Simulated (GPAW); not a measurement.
Runs of GPAW 26.7.0 on HgS. The structure is cubic, space group F-43m (No. 216). Conventional cell: a = 5.852 Å, b = 5.852 Å, c = 5.852 Å, α = 90.00°, β = 90.00°, γ = 90.00°. Around Hg (site symmetry -43m) lie 4 S at 2.53 Å. S (site symmetry -43m) is surrounded by 4 Hg at 2.53 Å. Measurements of this composition are mostly on another form, of space group No. 152.

```csv
task,level,potentials or basis,spin,cell,k mesh,cutoff (eV),smearing,kernel,response ecut,maxiter,response k mesh,response bands,grid spacing,other keys,mesh quality,gap on the mesh (eV),pressure (GPa),moment (μB)
eps q,LDA,"the program's PAW data sets (release 1.2.1) made for this functional, pw",off,volume scaled by 1.08,6 × 6 × 6,500,fermi-dirac 0.05 eV,RPA,50 eV,150,12 × 12 × 12,32,-,-,not flagged,none,-,-
band structure,PBEsol,"PAW data sets generated in the run's folder for this functional, pw","SOC, no magnetisation",volume scaled by 0.88,8 × 8 × 8,600,fixed,-,-,60,-,-,-,"several, not listed",not flagged,(a),12.9,-
electron localisation function,BEEF-vdW,"GPAW PAW data sets (gpaw-data 1.2.1), pw","collinear, ferromagnetic start",as given,8 × 8 × 8,600,fermi-dirac 0.05 eV,-,-,150,-,-,-,-,not flagged,none,-,0.00
band structure,AM05,"PAW data sets generated in the run's folder for this functional, pw","SOC, no magnetisation",as given,6 × 6 × 6,600,fermi-dirac 0.05 eV,-,-,150,-,-,-,-,not flagged,0.12,1.9,-
single point,LDA,"the program's PAW data sets (release 1.2.1) made for this functional, pw",off,volume scaled by 1.08,6 × 6 × 6,500,fermi-dirac 0.01 eV,-,-,150,-,-,-,-,not flagged,none,-4.9,-
band structure,optPBE-vdW,"GPAW PAW data sets (gpaw-data 1.2.1), pw","SOC, no magnetisation",as given,6 × 6 × 6,600,fermi-dirac 0.05 eV,-,-,150,-,-,-,-,not flagged,0.12,-,-
band structure,r2SCAN+D3(BJ)+ATM,"GPAW PAW data sets (gpaw-data 1.2.1), fd","collinear, ferromagnetic start",as given,5 × 5 × 5,-,fermi-dirac 0.05 eV,-,-,150,-,-,0.16 Å,-,coarse,-,-,0.00
```

Estimate the missing entries.

(a) 0.16.

Caveats: some runs use coarse meshes; spin-orbit coupling was added after a scalar SCF, so levels and gaps hold it while energy, forces, pressure and moments don't (some runs); this program's spin-orbit splittings come out too wide for heavy elements (some runs); the PAW data sets were made with another functional, which shifts forces and pressure a little (some runs); the mesh misses the band edges, which the band path finds closer together (some runs); the cutoff is short for stress and forces, so pressures can be off by a GPa or more (some runs); spin-orbit coupling is left out, which moves the levels of the heavy elements (some runs).

A k mesh can miss the band edges, and rows without SOC leave out spin-orbit coupling on Hg.

A gap of «none» marks a metal or a gap under the smearing width.

Runs at the PBE level aren't shown here.

Run times: 7 timed runs behind this (inputs of 2 atoms) took 8.3 s to 12 min of wall time each (median 45 s), on one thread of various Arm Neoverse and Intel Xeon processors. For example: LDA single point, 8.3 s; AM05 band structure with spin-orbit coupling, 37 s; optPBE-vdW band structure with spin-orbit coupling, 45 s; PBEsol band structure, 99 s. Each time covers all that its run computed. The hosts were shared, so the times are rough.
